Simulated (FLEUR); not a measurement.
Runs of FLEUR MaX-R8.1 (patched build s14) on YN. It takes space group Fm-3m (No. 225, cubic). The conventional cell has a = 4.877 Å, b = 4.877 Å, c = 4.877 Å, α = 90.00°, β = 90.00°, γ = 90.00°. Around Y (site symmetry m-3m) lie 6 N at 2.44 Å. N (site symmetry m-3m) is surrounded by 6 Y at 2.44 Å. 

| task | level | cell | k mesh | gmax | muffin-tin radii | max iterations | mixing factor | mixer | kmax | gap on the mesh (eV) | V0 of scaled cells (Å³/atom) | B0 (GPa) |
| --- | --- | --- | --- | --- | --- | --- | --- | --- | --- | --- | --- | --- |
| single point | HSE06 | as given | 6 × 6 × 6 | 13.3 1/bohr | Y 2.59, N 1.68 bohr | 30 | 0.05 | Anderson | 4.29 1/bohr | (a) | - | - |
| equation of state | PBEsol | as given | 9 × 9 × 9 | 13.7 1/bohr | Y 2.51, N 1.63 bohr | - | - | - | 4.42 1/bohr | - | 14.32 | 171 |
| single point | PBEsol | atoms moved at random, drawn with an rms of 0.05 Å | 9 × 9 × 9 | 13.7 1/bohr | Y 2.51, N 1.63 bohr | 60 | 0.05 | Anderson | 4.42 1/bohr | 0.26 | - | - |
| equation of state | r2SCAN | as given | 9 × 9 × 9 | 13.7 1/bohr | Y 2.51, N 1.63 bohr | - | - | - | 4.42 1/bohr | - | 14.67 | 171 |
| single point | PBEsol | as given | 9 × 9 × 9 | 13.7 1/bohr | Y 2.51, N 1.63 bohr | 60 | 0.05 | Anderson | 4.42 1/bohr | (b) | - | - |
| band structure | r2SCAN | as given | 9 × 9 × 9 | 13.3 1/bohr | Y 2.59, N 1.68 bohr | 80 | 0.05 | Anderson | 4.29 1/bohr | 0.63 | - | - |

Alike in all rows: potentials or basis all-electron, FLAPW; no spin polarisation; smearing fermi-dirac 0.05 eV.

**Question.** Fill in the values left out.

**Answer.** (a) 1.07; (b) 0.16.

Caveats: an odd mesh through Γ misses points on the zone boundary, where band edges often lie (some runs); the meta-GGA is that of a development version, with a GGA for the radial functions and cores and without core tails (some runs); core states are solved in the semilocal potential (some runs).

A k mesh can miss the band edges, and the runs leave out spin-orbit coupling on Y.

The runs were made with more than one version of the program.

Wall times with 2 atoms in the input, where recorded: r2SCAN band structure, 35 s on one thread of Arm Neoverse V1; PBEsol single point (2 runs), 33 s to 13 min each on one thread of AMD EPYC 9R45 (Zen 5); HSE06 single point, 16 min on 2 threads of Intel Xeon Platinum 8375C (Ice Lake). Launch command of the longest: `inpgen -f crystal.txt -profile fastHighL; OMP_NUM_THREADS=2 fleur -warn_only`. The times give a sense of scale, and aren't a controlled comparison. The hosts were shared with other jobs.
